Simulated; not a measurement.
One atom moved over a plane in Al2O3

Theory: DFT r2SCAN, scalar-relativistic, plane waves, PAW. The runs took a 500 eV cutoff, a Γ-centred 12×12×12 mesh and Gaussian smearing (0.05 eV). No spin polarisation. Energies are free energies at this smearing, counted from the undisturbed cell; pressure is positive in compression.

Reference structure (as given, not relaxed at this level; it stands at 0.7 GPa; this form isn't the usual structure):

```
Al O
1.0
     1.50084    0.86651    5.76671
    -1.50084    0.86651    5.76671
     0.00000   -1.73302    5.76671
Al O
2 3
Direct
  0.80706 0.80706 0.80706
  0.30674 0.30674 0.30674
  0.97183 0.97183 0.97183
  0.41788 0.41788 0.41788
  0.19349 0.19349 0.19349
```

Atom 3 (O) is moved by p along (0.707, 0.707, 0.000) and q along (0.000, 0.000, 1.000) (Å), all else fixed. Points are written (p, q).

Energy above the undisturbed cell in eV/cell (a dash: not computed):

```csv
p \ q,-0.600,-0.300,0.000,0.300,0.600
-0.600,?,11.22,13.11,11.92,9.71
0.000,2.24,–,0.00,–,2.15
0.600,?,–,3.80,–,4.78
```

(1) Fill in the withheld energies.

## Answers

(1) (-0.600, -0.600): 9.06; (0.600, -0.600): 4.70.

Run times: 11 of the runs behind this (r2SCAN single point; inputs of 5 atoms) took 13 to 88 s of wall time each (median 58 s), on one thread of Arm Neoverse V2 or Intel Xeon 6975P-C (Granite Rapids). The hosts were shared, so the times are rough. The program was a development build.
